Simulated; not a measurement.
# AlGaP2: the cost of one run

Program: an electronic-structure code. Level of theory: DFT PBE, scalar-relativistic, plane waves, PAW. These are calculated values, not measurements.

4 further runs of the same task are left out: 1 for a known fault of the program, 3 set aside as unsound or not needed.

## Step 1: Starting point

Symmetry: P-4m2, No. 115, tetragonal system. Conventional cell: a = 3.168 Å, b = 3.168 Å, c = 4.463 Å, α = 90.00°, β = 90.00°, γ = 90.00°. Al (site symmetry -4m2) has 4 N at 1.91 Å as nearest neighbours. Around Ga (site symmetry -4m2) lie 4 N at 1.97 Å. N (site symmetry 2mm) has 2 Al at 1.91 Å and 2 Ga at 1.97 Å as nearest neighbours.

Structure file:

```xyz
4
Lattice="3.1683 0.0000 0.0000 0.0000 3.1683 0.0000 0.0000 0.0000 4.4631" Properties=species:S:1:pos:R:3 pbc="T T T"
Al    1.5841    1.5841    2.2316
Ga    0.0000    0.0000    0.0000
N     1.5841    0.0000    3.2950
N     0.0000    1.5841    1.1681
```

It goes back to an entry of the Materials Project, which need not be the stable form.

This cell was relaxed beforehand with the same method: volume 11.20 Å³/atom, gap on the mesh 2.65 eV.

## Step 2: The substitution N → P

The start of AlGaP2: fractional positions of relaxed AlGaN2, cell scaled by 1.117, a guess from tabulated radii.

## Step 3: Probe: one point at the start (AlGaP2)

The input, input.yaml:

```yaml
crystal:
  lattice:
    - [3.5392678198, 0.0, 0.0]
    - [0.0, 3.5392678198, 0.0]
    - [0.0, 0.0, 4.98575976]
  atoms:
    - { symbol: Al, position: [0.5, 0.5, 0.5] }
    - { symbol: Ga, position: [0.0, 0.0, 0.0] }
    - { symbol: P, position: [0.5, 0.0, 0.738274917] }
    - { symbol: P, position: [0.0, 0.5, 0.261725083] }
basis:
  ecutwfc: 420
kpoints:
  mp_grid: { grid: [6, 6, 4] }
hamiltonian:
  xc: pbe
scf:
  occupations: { method: gaussian, width: 0.1 }
output:
  forces: true
  stress: true
  eigenvalues: true
```

Command:

```console
$ dft run input.yaml --threads 1 --pin off --max-ram 2560MiB --backend cpu --events-out ev --progress --plain --runs-dir out
```

**Question.** How long does this run take on 1 thread of Arm Neoverse V1, shared host, and how much memory does it need?

About 3.5 s, with a peak of 0.33 GiB.
